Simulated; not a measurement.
**CrGe (P2_13)**

Level of theory: DFT PBE, scalar-relativistic, plane waves, PAW.

Settings: cutoff 420 eV, Γ-centred mesh 8×8×8 on the computed 8-atom cell, Gaussian smearing of 0.10 eV; collinear spin from starting moments 1.0 1.0 1.0 1.0 0.0 0.0 0.0 0.0 μB.

The structure is relaxed at this level of theory with its symmetry kept, and needn't be the ground state of this composition.

Space group P2_13 (No. 198), cubic, a = 4.768 Å. Cr has 4 Ge at 2.41–2.50 Å, 3 Ge at 2.66 Å and 6 Cr at 2.92 Å; Ge has 4 Cr at 2.41–2.50 Å, 3 Cr at 2.66 Å and 6 Ge at 2.95 Å.

```json
{
 "Volume per atom": "91.4 bohr³",
 "Formation energy from the elements' standard states (uncorrected)": "+0.020 eV/atom",
 "Kohn–Sham band gap": "none (metal)",
 "Density of states at the Fermi level": "5.9 states/eV per cell",
 "Orbital (Löwdin) character within 0.5 eV of the Fermi level": "Cr 3d 90 %",
 "Bader charge by site (e)": "Cr (4 in the cell) 0.48, Ge (4 in the cell) -0.48",
 "Total moment": "3.69 μB per cell",
 "Moment by site (μB)": "Cr1 0.91, Cr2 0.91, Cr3 0.91, Cr4 0.91, Ge5 -0.04, Ge6 -0.04, Ge7 -0.04, Ge8 -0.04"
}
```

Only this magnetic start was tried.

It was relaxed from a Materials Project cell. Löwdin shares on free-atom orbitals overweight diffuse shells.

Of two of the runs behind this (inputs of 8 atoms), the shorter took 2.5 min of wall time and the longer 3 min, on one thread of Intel Xeon 6975P-C (Granite Rapids). For example: PBE cell relaxation, 2.5 min. The hosts were shared, so the times are rough. The program was a development build.
